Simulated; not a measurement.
# LaCo2B2 (ThCr2Si2 type): a single-point run

Wanted: a converged single-point run for LaCo2B2 (ThCr2Si2 type), and a check of what comes out. The structure is shown as the input types it.

Program: an electronic-structure code. Level of theory: Kohn-Sham DFT, with the functional, basis and potentials that each input names (as first typed). These are calculated values, not measurements.

1 further run of the same task is left out (it didn't finish).

**What is known from experiment.**

The structural values come from Rietveld refinement of synchrotron powder diffraction data, taken at room temperature on arc-melted polycrystalline material. Cobalt forms a square net with a Co–Co distance of 0.255 nm [1]. This distance equals a/√2, so it tests the in-plane lattice parameter alone.

The other distances and the angles also depend on the refined height of boron, a weak X-ray scatterer beside lanthanum. The La–B distance is 0.308 nm and the Co–B bond length 0.20 nm [1]. Around cobalt, pairs of boron neighbours subtend either 100° or 131°, which the source reads as a marked compression of the CoB layer along c [1]. The larger angle is the one between boron atoms on the same side of the cobalt plane. Boron atoms of adjacent CoB layers are 0.34 nm apart, too far for interlayer B–B bonding according to the source [1].

The magnetic susceptibility of the undoped compound shows no distinct peak from a magnetic transition down to 2 K, which is taken to indicate a Pauli paramagnet [1]. The absence of a peak is indirect evidence for that state.

At room temperature the Seebeck coefficient is −7.4 μV/K, attributed to electron carriers [1]. The resistivity is about 7 × 10⁻⁵ Ω cm, with a small drop at 4 K [1]. Both are polycrystalline averages, and the resistivity includes scattering by grain boundaries and defects, so it is the least suitable value here for comparison with an ideal crystal.

Sources

[1] "LaCo2B2: A Co-based layered superconductor with a ThCr2Si2-type structure" (2011, arXiv:1103.0597)

This is context; the session makes no direct comparison.

## (1) Starting point

The structure is tetragonal, space group I4/mmm (No. 139). The conventional cell has a = 3.581 Å, b = 3.581 Å, c = 10.289 Å, α = 90.00°, β = 90.00°, γ = 90.00°. Around La (site symmetry 4/mmm) lie 10 B at 3.07 to 3.40 Å and 8 Co at 3.13 Å. Co (site symmetry -4m2) has 4 B at 1.97 Å as nearest neighbours. B (site symmetry 4mm) is surrounded by 4 Co at 1.97 Å.

As a file:

```xyz
5
Lattice="-1.7905 1.7905 5.1444 1.7905 -1.7905 5.1444 1.7905 1.7905 -5.1444" Properties=species:S:1:pos:R:3 pbc="T T T"
La    0.0000    0.0000    0.0000
Co    0.0000    1.7905    2.5722
Co    1.7905    0.0000    2.5722
B     0.0000    0.0000    3.4020
B     0.0000    0.0000    6.8869
```

## (2) Input and run

input.yaml

```yaml
crystal:
  lattice:
    - [-1.7905046041, 1.7905046041, 5.1444316619]
    - [1.7905046041, -1.7905046041, 5.1444316619]
    - [1.7905046041, 1.7905046041, -5.1444316619]
  atoms:
    - { symbol: La, position: [0.0, 0.0, 0.0] }
    - { symbol: Co, position: [0.75, 0.25, 0.5], spin: 1.5 }
    - { symbol: Co, position: [0.25, 0.75, 0.5], spin: 1.5 }
    - { symbol: B, position: [0.3306451425, 0.3306451425, 0.0] }
    - { symbol: B, position: [0.6693548575, 0.6693548575, 0.0] }
basis:
  ecutwfc: 500
  ecutrho_ratio: 4
kpoints:
  mp_grid: { grid: [12, 12, 12] }
hamiltonian:
  xc: r2scan
  hubbard: { sites: [{ species: La, l: g, u_eff: 30.0 }] }
scf:
  occupations: { method: gaussian, width: 0.05 }
  max_iter: 100
output:
  forces: true
  stress: true
magnetization:
  spin_polarized: true
```

On the command line:

```
> dft run input.yaml --threads 4 --pin off --max-ram 8192MiB --backend cpu --events-out ev --progress --plain --runs-dir out
```

Q: Will this input give a usable result? If not, why, and what should change?

Nothing was computed: the input was turned down at the start. It says: «line 19 column 12: hamiltonian.hubbard: unknown variant `g`, expected one of `s`, `p`, `d`, `f`»

Look at the input: hamiltonian.hubbard.sites is [{species: La, l: g, u_eff: 30.0}]. There is no such shell to put a U on.

Remedy: delete hamiltonian.hubbard.sites.
